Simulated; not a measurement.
A first try at relaxations under a series of pressures of ScAg, space group Pm-3m, using the Python package of the program (0.2.0).

`run_compress.py`
```python
import logging
import sys

import dft
import numpy as np

logging.basicConfig(stream=sys.stdout, format="%(name)s: %(message)s")
log = logging.getLogger("dft_job")
log.setLevel(logging.INFO)

def edges_and_angles(cell):
    cell = np.asarray(cell)
    a, b, c = np.linalg.norm(cell, axis=1)
    cosines = cell[1] @ cell[2] / (b * c), cell[0] @ cell[2] / (a * c), cell[0] @ cell[1] / (a * b)
    return (a, b, c, *np.degrees(np.arccos(cosines)))

crystal = (
    dft.Lattice.of([3.412, 0.0, 0.0], [0.0, 3.412, 0.0], [0.0, 0.0, 3.412])
    .atom("Sc", [0.5, 0.5, 0.5])
    .atom("Ag", [0.0, 0.0, 0.0])
)

base = crystal.calculation()
base = base.pseudopotentials("paw", paw={"folder": "soft_1"})
base = base.functional(dft.Functional.LDA)
base = base.basis(10 * dft.bohr)
base = base.kpoints(length=29)
base = base.occupations("fermi_dirac", width=100 * dft.meV)

rows = []
for pressure in [0, 5, 10, 20]:
    out = base.relax(cell=True, pressure=pressure, max_steps=30).run()
    cell = out.lattice.cell_ang
    n_atoms = len(out.lattice.sites)
    volume = abs(np.linalg.det(cell)) / n_atoms
    enthalpy = out.report["free_energy_ev"] / n_atoms + pressure * volume / 160.21766
    rows.append((pressure, volume, enthalpy, *edges_and_angles(cell)))
    log.info(f"{pressure} GPa done: {volume:.4f} A^3/atom")

log.info(" P (GPa)  V (A^3/atom)  H (eV/atom)     a       b       c")
for row in rows:
    log.info("{:8.1f} {:12.4f} {:14.5f} {:7.4f} {:7.4f} {:7.4f}".format(*row[:6]))
p, v = np.array([row[0] for row in rows], float), np.array([row[1] for row in rows])
print("mean bulk modulus between rows (GPa):", np.round(-np.diff(p) / np.diff(np.log(v)), 1))
```

Running `python run_compress.py` prints:
```text
Traceback (most recent call last):
  File "run_compress.py", line 26, in <module>
    base = base.basis(10 * dft.bohr)
  ...
dft.errors.InputError: .basis: cutoff is an energy (a number in eV, or e.g. 30 * az.Ry), got a length: Length(angstrom=5.291772109029999)
```
(Library frames cut from the traceback.)

What is wrong, and how is it mended?

The fault: the cutoff is given as a length, not an energy. Mended:

```diff
--- before
+++ after
@@ -25,3 +25,3 @@
 base = base.functional(dft.Functional.LDA)
-base = base.basis(10 * dft.bohr)
+base = base.basis(34 * dft.Ry)
 base = base.kpoints(length=29)
```

With that change:

`python run_compress.py` gives:
```text
DeckWarning: soft_1/Sc.paw: the record states the generating functional pbe (its physics header spells it `PBE`), which answers neither for hamiltonian.xc's functional nor for the lda family's — [...]
DeckWarning: soft_1/Ag.paw: the record states the generating functional pbe (its physics header spells it `PBE`), which answers neither for hamiltonian.xc's functional nor for the lda family's — [...]
dft_job: 0 GPa done: 18.5917 A^3/atom
dft_job: 5 GPa done: 17.7830 A^3/atom
dft_job: 10 GPa done: 17.1295 A^3/atom
dft_job: 20 GPa done: 16.1099 A^3/atom
dft_job:  P (GPa)  V (A^3/atom)  H (eV/atom)     a       b       c
dft_job:      0.0      18.5917    -4773.95209  3.3377  3.3377  3.3377
dft_job:      5.0      17.7830    -4773.38502  3.2886  3.2886  3.2886
dft_job:     10.0      17.1295    -4772.84060  3.2478  3.2478  3.2478
dft_job:     20.0      16.1099    -4771.80489  3.1821  3.1821  3.1821
mean bulk modulus between rows (GPa): [112.4 133.6 163. ]
```
(Warnings from the package without file and line, shortened.)

Caveats:
- Absolute energies stand on the zero of these potentials, so only differences at equal settings mean something.
- Spin is left out of this run.
- At a fixed pressure a relaxation lowers the enthalpy F + PV, while F alone can rise.
- For a metal this k-point mesh is coarse: on a finer one energies can move by several to tens of meV an atom and pressures by half a GPa or more, differences at one mesh by less.
- The PAW files read here were made with PBE, not with each functional that runs on them.
- The starting cell is as deposited in a crystallographic database; the results hold for this polymorph, which needn't be the stable one.
- Symmetry holds the cell in this phase, whether or not it is the stable one at each pressure.
- By the engine's processor time: 30 s on 1 thread of Intel(R) Xeon(R) Processor @ 2.30GHz, on a shared host, peak memory 0.53 GiB.
